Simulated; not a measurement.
**Electrostatic potentials at the O nuclei in CaZnGe2O6**

Cell: a computed structure from the Materials Project (it need not be an observed phase).

Space group C2/c (No. 15); a = 10.3180, b = 9.1114, c = 5.5130 Å, β = 105.51°.

```csv
site,Wyckoff,site symmetry,x,y,z
Ca,4e,2,0.5000,0.1969,0.7500
Zn,4e,2,0.5000,0.5934,0.7500
Ge,8f,1,0.7157,0.9019,0.7745
O9,8f,1,0.6415,0.0299,0.5163
O13,8f,1,0.6362,0.2606,0.1548
O17,8f,1,0.8915,0.9073,0.8658
```

One atom of each set is listed; the run and its k-mesh use a cell of 20 atoms with edges of 6.88, 6.88, 5.51 Å.

The numbers come from a DFT calculation (PBE, plane waves and PAW, scalar-relativistic, 420 eV cutoff, Γ-centred 4×4×5 k-points, Fermi–Dirac smearing 0.02 eV).

The potential at a nucleus is that of all electrons and the other nuclei. A higher potential binds the core electrons more strongly, so differences between sites of one element are the initial-state part of core-level shifts.

Task: Rank the O sites by the potential at the nucleus, lowest first, and give each against the lowest.
A. O13: 1 Ge at 1.73 Å, 1 Zn at 2.10 Å; also 1 Ca at 2.37 Å
B. O17: 1 Ge at 1.75 Å, 2 Zn at 2.11–2.22 Å; also 1 Ca at 2.39 Å
C. O9: 2 Ge at 1.82–1.84 Å, angle 128°; also 2 Ca at 2.67–2.72 Å

Result: A (0.00 V), B (0.50 V), C (1.19 V).

Timing: the run behind this (20 atoms in its input) needed 61 s of wall time on one thread of Arm Neoverse V2. Command: `dft run input.yaml --threads 1 --pin off --max-ram 2560MiB --backend cpu --events-out ev --progress --plain --runs-dir out`. The host was shared, so the time is rough. The program was a development build.
